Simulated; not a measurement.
Here is a calculation.

File input.yaml:

```yaml
crystal:
  lattice:
    - [4.0052799007, 0.0, 0.0]
    - [-2.0026399504, 3.4686741433, 0.0]
    - [0.0, 0.0, 5.015049]
  atoms:
    - { symbol: Ge, position: [0.6666666667, 0.3333333333, 0.75] }
    - { symbol: Ge, position: [0.3333333333, 0.6666666667, 0.25] }
    - { symbol: Co, position: [0.3333333333, 0.6666666667, 0.75], spin: 2.5 }
    - { symbol: Co, position: [0.0, 0.0, 0.0], spin: 2.5 }
    - { symbol: Co, position: [0.0, 0.0, 0.5], spin: 2.5 }
    - { symbol: Co, position: [0.6666666667, 0.3333333333, 0.25], spin: 2.5 }
hamiltonian:
  xc: pbesol
  pseudopotentials: { kind: paw }
magnetization:
  spin_polarized: true
  initial_magnetization: 10.0
  spin_locking: { lock_magnetization: hard }
kpoints:
  mp_grid: { grid: [7, 7, 5] }
scf:
  occupations: { method: fermi_dirac, width: 0.05 }
  lower_state_search: "off"
output:
  forces: true
  stress: true
  eigenvalues: true
```

Potentials or basis: built-in PAW.

The run is started by

```sh
$ dft run input.yaml --threads 2 --pin off --max-ram 5632MiB --backend cpu --events-out ev --progress --plain --runs-dir out
```

Q: What does it give for the pressure?

A: 22.4 GPa.

Stress tensor (GPa, compression positive):
```
27.30  0.00  0.00
 0.00 27.30  0.00
 0.00  0.00 12.48
```

Caveat: the total moment is fixed, so each spin has its own Fermi level; the PAW data sets come from PBE, with cores solved anew for the run's functional, which leaves a small shift of forces and pressure; the thresholds are loose for stress.

The PBEsol single point behind this (6 atoms in its input) needed 8.1 s on 2 threads of Arm Neoverse V2, with a peak memory of 0.46 GiB. The host was shared, so the time is rough. The program was a development build.
